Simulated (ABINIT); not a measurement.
Crystal: CaF2 (Fluorite).

```xyz
3
Lattice="0.0000 2.7310 2.7310 2.7310 0.0000 2.7310 2.7310 2.7310 0.0000" Properties=species:S:1:pos:R:3 pbc="T T T"
Ca    0.0000    0.0000    0.0000
F     4.0965    4.0965    4.0965
F     1.3655    1.3655    1.3655
```

Base run:

- Program: ABINIT 10.8.3 (patched build)
- Functional: LDA
- Potentials or basis: JTH PAW LDA v2.0
- Cutoff: 626 eV
- k mesh: 6 × 6 × 6
- Occupations: fermi-dirac, width 0.05 eV
- Spin: no spin polarisation

Its results: band gap on the k mesh 6.91 eV, indirect (least direct gap 7.17 eV); pressure -6.7 GPa.

The run is repeated on the same cell with these changes: k mesh from 6 × 6 × 6 to 5 × 5 × 5. What comes out?

Band gap on the k mesh 6.97 eV, indirect (least direct gap 7.17 eV); pressure -6.7 GPa.

Caveats: an odd mesh through Γ misses points on the zone boundary, where band edges often lie (some runs).

Timing: of two timed runs behind this (LDA single point; inputs of 3 atoms), the shorter needed 6.5 s of wall time and the longer 11 s, on one thread of Arm Neoverse V1 or Arm Neoverse V2. Launch command: `abinit run.abi > log 2>&1`. The hosts were shared, so the times are rough.
